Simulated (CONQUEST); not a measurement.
**InP under changes of volume**

One of the cells (25.167 Å³/atom); the others are scaled copies at fixed shape and fractional positions:

```xyz
4
Lattice="4.1444 0.0000 0.0000 0.0000 4.1444 0.0000 0.0000 0.0000 5.8610" Properties=species:S:1:pos:R:3 pbc="T T T"
In    0.0000    0.0000    0.0000
In    2.0722    2.0722    2.9305
P     0.0000    2.0722    1.4652
P     2.0722    0.0000    4.3957
```

* Program: CONQUEST 1.3
* Functional: PBE
* Potentials or basis: PseudoDojo NC PBE, DZP, grid of 40 × 40 × 60 points
* k mesh: 7 × 7 × 5
* Occupations: fermi-dirac, width 0.05 eV
* Spin: no spin polarisation

| volume (Å³/atom) | energy over the lowest point (meV/atom) | pressure (GPa) | gap on the mesh (eV) |
| --- | --- | --- | --- |
| 23.657 | 77.27 | 9.4 | 1.13 |
| 24.160 | 51.08 | 7.3 | 1.00 |
| 24.663 | 30.98 | 5.5 | 0.87 |
| 25.167 | 16.29 | 3.9 | 0.75 |
| 25.670 | 6.50 | 2.4 | 0.63 |
| 26.173 | ? | ? | ? |
| 26.677 | 0.00 | -0.1 | 0.40 |

Task: What does the run at 26.173 Å³/atom give?

Result: Energy over the lowest point 1.28 meV/atom; pressure 1.0 GPa; gap on the mesh 0.51 eV.

Worked out: A Birch-Murnaghan fit of order 3 (a polynomial in V^(-2/3)) to the other rows has its minimum at 26.59 Å³/atom with B0 = V·E''(V) = 63 GPa and B' = 4.2. It gives 1.24 meV/atom at 26.173 Å³/atom, against the run's 1.28, and -dE/dV = 1.0 GPa, against 1.0. A straight line through the other rows of the gap, of slope -6.07 eV per unit of ln V, gives 0.51 eV, against the run's 0.51.

Energies are extrapolated to zero smearing.

Caveats: spin-orbit coupling is left out, which moves the levels of the heavy elements; an odd mesh through Γ misses points on the zone boundary, where band edges often lie; the basis of atomic orbitals isn't converged, which shifts pressures, moduli and gaps; the run breaks the cell's symmetry a little (some runs).

Run times: 7 timed runs behind this (PBE equation of state) took 47 to 53 s of wall time each (median 49 s), on one thread of AMD EPYC 9R14 (Zen 4). Launch command: `Conquest`. The hosts were shared, so the times are rough.
